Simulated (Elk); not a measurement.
# Deep levels in TePb

```
Te Pb
1.0
     0.00000    3.27090    3.27090
     3.27090    0.00000    3.27090
     3.27090    3.27090    0.00000
Te Pb
1 1
Direct
  0.00000 0.00000 0.00000
  0.50000 0.50000 0.50000
```

Atoms are numbered in the order listed.

Structure from Materials Project entry mp-19717 (possibly hypothetical), not relaxed further.

All numbers below come from DFT, PBE, all-electron APW+lo, Dirac cores, scalar-relativistic bands (Elk 11.2.3 with local patches).

Numerical set-up: a Γ-centred 6×6×6 k mesh, Fermi–Dirac smearing of 0.0272 eV, R·Kmax = 8 on the mean sphere radius, lmax = 10, no spin polarisation; no run of a second program bears this one out, and levels, gaps and moments can depend on Elk's basis and start.

Levels are Kohn–Sham eigenvalues in eV below the valence-band top. Cores are solved by the Dirac equation on point nuclei, without Breit or QED terms; the bands are scalar-relativistic. These are initial-state values: measured binding energies are usually larger (except deep s levels of the heaviest atoms), while splittings and shifts carry over better.

Pb2 (sphere radius 2.80 bohr, 80.19 e inside): 1s 87977.4, 2s 15718.0, 2p1/2 15092.1, 2p3/2 12902.1, 3s 3769.2, 3p1/2 3487.2, 3p3/2 2998.6, 3d3/2 2536.1, 3d5/2 2432.2, 4s 849.83, 4p1/2 727.86, 4p3/2 608.25, 4d3/2 409.87, 4d5/2 387.55, 4f5/2 130.77, 4f7/2 125.74, 5s 139.22, 5p1/2 97.65, 5p3/2 75.31

**Question.** List the core levels of Te1.

**Answer.** 1s 31601.5, 2s 4839.8, 2p1/2 4534.0, 2p3/2 4259.5, 3s 958.69, 3p1/2 833.00, 3p3/2 781.84, 3d3/2 560.23, 3d5/2 549.53, 4s 158.62, 4p1/2 115.43, 4p3/2 105.72.

**Question.** What are the spin–orbit splittings of the core shells of Pb2?

**Answer.** 2p 2190.0 eV, 3p 488.6 eV, 3d 103.9 eV, 4p 119.6 eV, 4d 22.3 eV, 4f 5.0 eV, 5p 22.3 eV.

The Elk run behind this (2 atoms in its input) took 59 s on one thread (processor not recorded). Launch command: `OMP_NUM_THREADS=1 elk`.
